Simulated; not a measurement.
## BePd: moving Pd off its site

BePd, Pm-3m, a = 2.813 Å (as given, not relaxed at this level: -3.0 GPa). The structure is a COD entry; whether it is the stable form wasn't checked. The program: PBEsol, PAW, 420 eV, Γ-centred 16×16×16 mesh on 2 atoms, Gaussian smearing 0.15 eV; no spin polarisation.

```
Be Pd
1.0
     2.81300    0.00000    0.00000
     0.00000    2.81300    0.00000
     0.00000    0.00000    2.81300
Be Pd
1 1
Direct
  0.00000 0.00000 0.00000
  0.50000 0.50000 0.50000
```

Atom 2 (Pd) moves by x along the unit vector (-0.577, -0.577, -0.577), with its periodic images; all else is held. y is the free energy of the cell over the start, F the force along the path summed over the moved atoms. Symmetry makes y even in x.

```tsv
x (Å)	y (meV)	F (eV/Å)
-0.200	?	?
-0.100	20.8	0.42
0.000	0.0	0.00
0.025	1.3	-0.10
0.050	5.2	-0.21
0.075	11.6	-0.31
0.125	32.8	-0.54
0.150	47.6	-0.65
0.175	65.5	-0.78
```

Question: Fit y = c2 x² + c4 x⁴ to the energies of the other rows, give the force constant, and predict energy and force of the missing row.

Answer: Least squares on the rows shown. y = 2054 x² + 2774 x⁴. The force constant is 2 c2 = 4.11 eV/Å², for the cell as given, at -3.0 GPa (for all images moving together, not for a lone atom). With two atoms in a cubic cell this is the optical mode at Γ (in a metal it hangs on mesh and smearing): ω = 521.5 √(2 c2/μ) = 367 cm⁻¹ for μ = 8.31 u. The force −dy/dx at the missing row is 0.91 eV/Å (computed 0.91). At x = -0.200 the fit asked for gives 86.6 meV. The run gave 86.7 meV, so the fit is 0.1 meV too low, a small miss on the scale of the series.

Time and hardware: 9 of the runs behind this (PBEsol single point; inputs of 2 atoms) took 2.8 to 13 s of wall time each (median 9 s), on one thread of Arm Neoverse V2. Launch command: `dft run input.yaml --threads 1 --pin off --max-ram 2560MiB --backend cpu --events-out ev --progress --plain --runs-dir out`. The hosts were shared with other jobs. The program was a development build.
